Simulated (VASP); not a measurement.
# Surface energy: which k spacing (1/Å) is enough?

VASP 6.6.1, surface energy with RPBE. Wanted: surface energy, atoms not relaxed within 0.02 J/m²; face levels within 0.04 eV.

How a row was found: one setting at a time is tightened, the rest of the input stays as it is, and the loosest value from which all tighter runs agree with the tightest within half of the tolerance is taken.

| Material | Surface energy, atoms not relaxed: k spacing (1/Å) | Face levels: k spacing (1/Å) |
|---|---|---|
| Nb (slab) | 0.2 | 0.2 |
| Pd (slab) | 0.2 | 0.2 |
| Ta (slab) | 0.2 | 0.15 |
| PbTe (slab) | 0.25 | 0.25 |
| CoO (slab) | 0.45 | ≤ 0.6 |
| Si (slab) | 0.45 | 0.25 |

A ≤ means that even the loosest run tried was enough; a > means that the value before the tightest run was still off, so the need isn't settled.

Time and hardware: 6 timed runs behind this (RPBE relaxation; inputs of 6 to 20 atoms) took 11 to 81 min of wall time each (median 24 min), on 4 to 8 MPI ranks of various AMD EPYC and Intel Xeon processors. The hosts were shared with other jobs, which can slow a run.
